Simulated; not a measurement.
**BI3: crystal against free molecules**

Theory: DFT PBE+D3(BJ), scalar-relativistic, plane waves, PAW.

Plane waves to 420 eV, a k mesh through Γ of 3×3×4 on the computed 8-atom cell and Gaussian smearing (0.02 eV); no spin polarisation.

The relaxed primitive cell holds 2 BI3 (symmetry kept; residual pressure 0.00 GPa). Each molecule is also computed alone in a box with 9 Å or more between images, first as cut from the crystal, then relaxed.

```xyz
8
Lattice="6.9713 0.0000 0.0000 -3.4857 6.0373 0.0000 0.0000 0.0000 7.1730" Properties=species:S:1:pos:R:3 pbc="T T T"
B     0.0000    4.0249    1.7933
B     3.4857    2.0124    5.3798
I    -0.9651    2.1331    1.7933
I     4.6415    0.2308    5.3798
I     2.1209    4.1350    1.7933
I     4.4507    3.9043    5.3798
I    -1.1558    5.8066    1.7933
I     1.3648    1.9023    5.3798
```

The lattice energy is -0.740 eV (-71.4 kJ/mol) a molecule against the relaxed free molecules, without zero-point or thermal terms. Free molecules keep the site symmetry that they have in the crystal, and one conformer stands for all of a formula. The molecules are strained by 0.000 eV each in the crystal, which takes 150.9 Å³ a molecule. The gap on the mesh is 2.55 eV in the crystal and 3.00 eV between the free molecule's highest filled and lowest empty level.

Spin-orbit coupling is left out. An odd mesh misses points on the zone edge, so a gap read on it can be too wide.

Cost: 3 runs of about 1.6 core-minutes in all, on Intel Xeon Platinum 8259CL (Skylake/Cascade Lake) (shared hosts).